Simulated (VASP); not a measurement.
Input of a VASP 6.6.1 run:

INCAR

```
SYSTEM = NiS
PREC = Accurate
ENCUT = 520
EDIFF = 1E-6
ISMEAR = 0
SIGMA = 0.05
LREAL = .FALSE.
LASPH = .TRUE.
NELM = 150
ALGO = Normal
ISIF = 2
LWAVE = .FALSE.
LCHARG = .TRUE.
ISPIN = 2
MAGMOM = 1 -1 0 0
LORBIT = 11
LMAXMIX = 4
LDAU = .TRUE.
LDAUTYPE = 2
LDAUL = 2 -1
LDAUU = 8 0
LDAUJ = 0 0
LDAUPRINT = 1
GGA = PE
LELF = .TRUE.
LVHAR = .TRUE.
NBANDS = 28
```

File KPOINTS:

```
regular mesh
0
G
  6 6 4
  0 0 0
```

POSCAR

```
NiS
1.0
    3.4250012100      0.0000000000      0.0000000000
   -1.7125006100      2.9661380600      0.0000000000
    0.0000000000      0.0000000000      5.3399998700
Ni S
2 2
Direct
    0.0000000000      0.0000000000      0.0000000000
    0.0000000000      0.0000000000      0.5000000000
    0.3333333333      0.6666666667      0.2500000000
    0.6666666667      0.3333333333      0.7500000000
```

Potentials or basis: VASP PAW PBE potentials, release 64 (Ni, S).

The run is started by

```sh
$ cat potpaw_PBE.64/Ni/POTCAR potpaw_PBE.64/S/POTCAR > POTCAR
$ mpirun -np 1 vasp_std > vasp.out
```

Problem. Estimate the site moments.

Solution. Ni +1.58, -1.58; S +0.00 μB.

Problem. Predict the band gap on the k mesh.

Solution. 1.97 eV, indirect (least direct gap 2.51 eV).

Problem. Estimate the pressure.

Solution. 11.3 GPa.

Problem. Predict the net moment.

Solution. 0.00 μB per cell.

Stress tensor (GPa, compression positive):
```
10.26  0.00  0.00
 0.00 10.26  0.00
 0.00  0.00 13.51
```

A k mesh can miss the band edges. The state reached can hang on the start; a lower one may exist.

The PBE+U single point behind this (4 atoms in its input) took 2.2 min of wall time on one MPI rank of AMD EPYC 7R43 (Zen 3). The host was shared with other jobs, which can slow a run.
